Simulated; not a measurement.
**Relaxing VH**

Theory: DFT PBE, scalar-relativistic, plane waves, PAW. Run with 420 eV cutoff, 20×20×20 k-mesh, Gaussian smearing of 0.10 eV, no spin polarisation.

What was changed in NbH: Nb → V on all its sites, cell and atoms relaxed.

Input:

```yaml
crystal:
  lattice:
    - [-1.4442973933, 1.4442973933, 1.8448792457]
    - [1.4442973933, -1.4442973933, 1.8448792457]
    - [1.4442973933, 1.4442973933, -1.8448792457]
  atoms:
    - { symbol: V, position: [0.0, 0.0, 0.0] }
    - { symbol: H, position: [0.5, 0.5, 0.0] }
basis:
  ecutwfc: 420
kpoints:
  mp_grid: { grid: [20, 20, 20] }
hamiltonian:
  xc: pbe
scf:
  occupations: { method: gaussian, width: 0.1 }
output:
  forces: true
  stress: true
  eigenvalues: true
relax:
  adjacent_minimum: "off"
  f_tol: 0.01
  max_steps: 60
  cell: { stress_tol: 0.1 }
```

F is the free energy. Steps run on the plane waves of an earlier cell, but the last one, and at times one on the way, on a freshly chosen basis, so a repeated geometry can differ a little in energy.

Steps:

```tsv
step	F − F(1) (eV)	largest force component (eV/Å)	V (Å³/atom)	P (GPa)
1	0.0000	0.000	7.697	-0.32
2	-0.0001	0.000	7.677	0.17
3	-0.0001	0.000	7.680	0.08
4	-0.0001	0.000	7.683	0.00
5	-0.0001	0.000	7.683	0.00
```

Relaxed structure:

```xyz
2
Lattice="-1.4412 1.4412 1.8494 1.4412 -1.4412 1.8494 1.4412 1.4412 -1.8494" Properties=species:S:1:pos:R:3 pbc="T T T"
V     0.0000    0.0000    0.0000
H     0.0000    0.0000    1.8494
```

It takes space group I4/mmm (No. 139, tetragonal). Conventional cell: a = 2.882 Å, b = 2.882 Å, c = 3.699 Å, α = 90.00°, β = 90.00°, γ = 90.00°. V (site symmetry 4/mmm) is surrounded by 6 H at 1.85 to 2.04 Å. Around H (site symmetry 4/mmm) lie 6 V at 1.85 to 2.04 Å.

The run converged. The run took roughly 60 core-seconds.